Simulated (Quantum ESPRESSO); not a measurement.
**Ra under changes of volume**

One of the cells (69.580 Å³/atom); the others are scaled copies at fixed shape and fractional positions:

```
Ra
1.0
    -2.59105    2.59105    2.59105
     2.59105   -2.59105    2.59105
     2.59105    2.59105   -2.59105
Ra
1
Direct
  0.00000 0.00000 0.00000
```

* Program: Quantum ESPRESSO 7.5
* Functional: PBE
* Potentials or basis: SSSP 1.3 efficiency PBE
* Cutoff: 1075 eV
* Density cutoff: 8599 eV
* k mesh: 7 × 7 × 7
* Occupations: fermi-dirac, width 0.05 eV
* Spin: no spin polarisation

```csv
volume (Å³/atom),energy over the lowest point (meV/atom),pressure (GPa)
65.487,15.22,0.2
66.852,9.20,0.0
68.216,4.71,-0.2
69.580,1.74,-0.3
70.945,?,?
72.309,0.00,-0.6
```

**Question.** What does the run at 70.945 Å³/atom give?

**Answer.** Energy over the lowest point 0.18 meV/atom; pressure -0.5 GPa.

Worked out: A Birch-Murnaghan fit of order 3 (a polynomial in V^(-2/3)) to the other rows has its minimum at 71.81 Å³/atom with B0 = V·E''(V) = 8.2 GPa (rough, since the energies scatter). It gives 0.18 meV/atom at 70.945 Å³/atom, against the run's 0.18, and -dE/dV = 0.1 GPa, against -0.5.

Energies are extrapolated to zero smearing.

Timing: 6 timed runs behind this (PBE single point) needed 79 s to 1.8 min of wall time each (median 83 s), on one thread of Intel Xeon Platinum 8488C (Sapphire Rapids). Launch command: `OMP_NUM_THREADS=1 pw.x -in pw.in > pw.out`. The hosts were shared, so the times are rough.
